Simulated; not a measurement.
Molecular dynamics on a 2×2×1 supercell (24 atoms) of YSF (P4/nmm), relaxed with r2SCAN. Forces come from r2SCAN: constant energy and volume (NVE), velocities drawn at 1000 K, steps of 3 fs. Spin polarisation is off, nuclei are classical, and the run is far too short for thermal averages.

```yaml
crystal:
  lattice:
    - [7.5542482297, 0.0, 0.0]
    - [0.0, 7.5542482297, 0.0]
    - [0.0, 0.0, 6.819670931]
  atoms:
    - { symbol: "Y", position: [0.0, 0.25, 0.226974289] }
    - { symbol: "Y", position: [0.25, 0.0, 0.773025711] }
    - { symbol: S, position: [0.0, 0.25, 0.6456744747] }
    - { symbol: S, position: [0.25, 0.0, 0.3543255253] }
    - { symbol: F, position: [0.0, 0.0, 0.0] }
    - { symbol: F, position: [0.25, 0.25, 0.0] }
    - { symbol: "Y", position: [0.0, 0.75, 0.226974289] }
    - { symbol: "Y", position: [0.25, 0.5, 0.773025711] }
    - { symbol: S, position: [0.0, 0.75, 0.6456744747] }
    - { symbol: S, position: [0.25, 0.5, 0.3543255253] }
    - { symbol: F, position: [0.0, 0.5, 0.0] }
    - { symbol: F, position: [0.25, 0.75, 0.0] }
    - { symbol: "Y", position: [0.5, 0.25, 0.226974289] }
    - { symbol: "Y", position: [0.75, 0.0, 0.773025711] }
    - { symbol: S, position: [0.5, 0.25, 0.6456744747] }
    - { symbol: S, position: [0.75, 0.0, 0.3543255253] }
    - { symbol: F, position: [0.5, 0.0, 0.0] }
    - { symbol: F, position: [0.75, 0.25, 0.0] }
    - { symbol: "Y", position: [0.5, 0.75, 0.226974289] }
    - { symbol: "Y", position: [0.75, 0.5, 0.773025711] }
    - { symbol: S, position: [0.5, 0.75, 0.6456744747] }
    - { symbol: S, position: [0.75, 0.5, 0.3543255253] }
    - { symbol: F, position: [0.5, 0.5, 0.0] }
    - { symbol: F, position: [0.75, 0.75, 0.0] }
kpoints:
  mp_grid: { grid: [2, 2, 2] }
hamiltonian:
  xc: r2scan
scf:
  occupations: { method: fermi_dirac, width: 0.086 }
md:
  ensemble: nve
  temperature: 1000
  timestep: 3.0
  n_steps: 40
  initial_velocities: maxwell_boltzmann
  seed: 3671
```

Run as `dft run input.yaml --threads 4 --pin off --max-ram 4608MiB --backend cpu --events-out ev --progress --plain --runs-dir out`. It ended after 7.6 min on 4 threads of Arm Neoverse N1 (shared host), load about 0.9 per core; peak host memory 2.3 GiB.

```csv
step,t (fs),T (K),free energy F from step 0 (meV/atom),kinetic energy (meV/atom),largest force (eV/Å)
0,0,1000,0.0,123.9,0.01
1,3,980,2.5,121.4,0.40
2,6,921,9.8,114.1,0.78
3,9,830,21.2,102.8,1.16
4,12,715,35.5,88.6,1.56
5,15,589,51.2,73.0,1.93
6,18,467,66.5,57.8,2.22
7,21,362,79.6,44.8,2.48
8,24,286,89.1,35.4,2.68
9,27,245,94.1,30.3,2.78
10,30,239,94.8,29.6,2.75
11,33,260,92.1,32.2,2.60
12,36,299,87.2,37.1,2.34
13,39,345,81.4,42.7,2.01
14,42,388,76.0,48.1,1.72
15,45,422,71.8,52.3,1.68
16,48,445,69.0,55.1,1.80
17,51,457,67.5,56.6,1.89
18,54,461,67.0,57.2,1.94
19,57,462,67.0,57.2,2.03
20,60,463,66.9,57.3,2.05
21,63,467,66.4,57.8,2.01
22,66,475,65.4,58.8,1.89
```

The temperature starts at 1000 K, is lowest at step 10 (239 K, 30 fs) and ends at 475 K. The atoms start on their lattice sites with kinetic energy alone, so much of it first passes into potential energy. The conserved energy stays within 0.58 meV an atom. By the last step the atoms have moved 0.15 Å in the root mean square, the drift of the whole cell taken out, 0.24 Å at most. The job's limit cut the run after 22 of 40 steps.

Positions (Å) and forces (eV/Å) at step 22:
```
Y    0.066   1.958   1.439    -0.219  -0.449   0.387
Y    1.740  -0.006   5.246     0.821  -0.301   0.081
S    0.031   1.936   4.378    -0.058   0.106  -0.180
S    1.895  -0.047   2.451     0.020   0.014  -0.725
F   -0.010  -0.134  -0.136     0.259   0.755   0.962
F    1.776   1.926  -0.081     0.107  -0.030   0.584
Y   -0.013   5.666   1.678     0.011   0.111  -0.990
Y    1.942   3.852   5.207    -0.457  -0.035   0.519
S   -0.127   5.692   4.355     0.704  -0.505   0.362
S    1.958   3.778   2.460    -0.031  -0.006  -0.507
F   -0.007   3.851   0.066     0.015  -0.066  -0.070
F    1.942   5.631  -0.078     0.049   0.125   0.329
Y    3.795   1.785   1.730    -0.012  -0.144  -0.547
Y    5.627   0.153   5.410     0.191  -1.670  -0.874
S    3.648   1.790   4.559     0.503   0.937  -1.431
S    5.769   0.077   2.533    -0.471  -0.173  -1.005
F    3.765   0.170  -0.057    -0.168  -0.636   1.104
F    5.717   1.889  -0.064     0.210   0.545   0.664
Y    3.832   5.516   1.472     0.051   1.038   0.054
Y    5.621   3.694   5.078     0.265   0.969   1.442
S    3.903   5.774   4.427    -0.820  -0.633  -0.504
S    5.674   3.661   2.462    -0.257   0.442  -1.149
F    3.842   3.767  -0.109    -0.064   0.059   0.568
F    5.739   5.774  -0.038    -0.648  -0.454   0.925
```
